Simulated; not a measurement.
# SrCu₄As₂ squeezed and stretched

A database entry relaxed whole under r2SCAN (R-3m):

```yaml
crystal:
  lattice:
    - [2.07557, 1.19833, 7.88974]
    - [-2.07557, 1.19833, 7.88974]
    - [0.00000, -2.39666, 7.88974]
  atoms:
    - { symbol: Sr, position: [0.00000, 0.00000, 0.00000] }
    - { symbol: Cu, position: [0.14521, 0.14521, 0.14521] }
    - { symbol: Cu, position: [0.85479, 0.85479, 0.85479] }
    - { symbol: Cu, position: [0.44144, 0.44144, 0.44144] }
    - { symbol: Cu, position: [0.55856, 0.55856, 0.55856] }
    - { symbol: As, position: [0.24774, 0.24774, 0.24774] }
    - { symbol: As, position: [0.75226, 0.75226, 0.75226] }
```

The cell was scaled uniformly, its shape held, and the atoms relaxed at each volume with plane-wave PAW DFT (r2SCAN, 500 eV, 8×8×8 Γ-centred mesh, fermi-dirac occupations of width 0.100 eV; no spin, no spin-orbit coupling). One row is withheld.

```
volume (Å³/atom)  energy over the lowest (meV/atom)  pressure (GPa)
          15.811                               19.0            6.33
          16.147                                8.2            3.98
          16.484                                  ?               ?
          16.820                                0.0            0.03
          17.157                                1.7           -1.63
          17.493                                6.6           -3.11
          17.829                               14.5           -4.41
```

**Question.** Fit the pressures of the other rows to the third-order Birch-Murnaghan form.

**Answer.** With f = [(V₀/V)^(2/3) − 1]/2 and P = 3B₀f(1 + 2f)^(5/2)[1 + 3(B₀′ − 4)f/2], least squares gives V₀ = 16.83 Å³ an atom, B₀ = 87.6 GPa and B₀′ = 4.8; the rows miss the fit by less than 0.01 GPa. The slope of the energies differs from these pressures by less than 0.05 GPa.

**Question.** What does the withheld row hold?

**Answer.** The fit gives 1.89 GPa at 16.484 Å³; the run gave 1.89 GPa and 2.0 meV an atom.

Caveats: the shape of the cell was held, so B₀ is an upper bound where the axes differ in stiffness; 0 K, fixed nuclei; the symmetry was kept, and this need not be the phase that is stable at 0 K; one mesh for all volumes; pressure is positive in compression.

Time and hardware: 8 timed runs behind this (inputs of 7 atoms) needed 90 s to 2.8 min of wall time each (median 2.4 min), on 2 threads of Intel Xeon Platinum 8488C (Sapphire Rapids). Launch command: `dft run input.yaml --threads 2 --pin off --max-ram 5632MiB --backend cpu --events-out ev --progress --plain --runs-dir out`. The hosts were shared, and the program was a development build.
